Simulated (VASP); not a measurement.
# SnAs under changes of volume

One of the cells (23.377 Å³/atom); the others are scaled copies at fixed shape and fractional positions:

```
Sn As
1.0
     0.00000    2.85931    2.85931
     2.85931    0.00000    2.85931
     2.85931    2.85931    0.00000
Sn As
1 1
Direct
  0.00000 0.00000 0.00000
  0.50000 0.50000 0.50000
```

| Item | Value |
| --- | --- |
| Program | VASP 6.6.1 |
| Functional | PBE |
| Potentials or basis | VASP PAW PBE potentials, release 64 (Sn_d, As) |
| Cutoff | 520 eV |
| k mesh | 8 × 8 × 8 |
| Occupations | fermi-dirac, width 0.05 eV |
| Spin | no spin polarisation |

```csv
volume (Å³/atom),energy over the lowest point (meV/atom),pressure (GPa)
21.543,?,?
22.002,61.71,8.7
22.460,39.82,6.7
23.377,11.29,3.3
23.835,3.67,1.9
24.294,0.00,0.6
```

Question: What does the run at 21.543 Å³/atom give?

Answer: Energy over the lowest point 89.67 meV/atom; pressure 10.9 GPa.

Worked out: A Birch-Murnaghan fit of order 3 (a polynomial in V^(-2/3)) to the other rows has its minimum at 24.54 Å³/atom, just outside them, with B0 = V·E''(V) = 63 GPa and B' = 4.2. It gives 89.45 meV/atom at 21.543 Å³/atom, against the run's 89.67, and -dE/dV = 10.8 GPa, against 10.9.

Energies are extrapolated to zero smearing.

Timing: 6 timed runs behind this (PBE equation of state; inputs of 2 atoms) took 21 to 32 s of wall time each (median 25 s), on one MPI rank of Intel Xeon Platinum 8488C (Sapphire Rapids). Launch command: `mpirun -np 1 vasp_std > vasp.out`. The hosts were shared, so the times are rough.
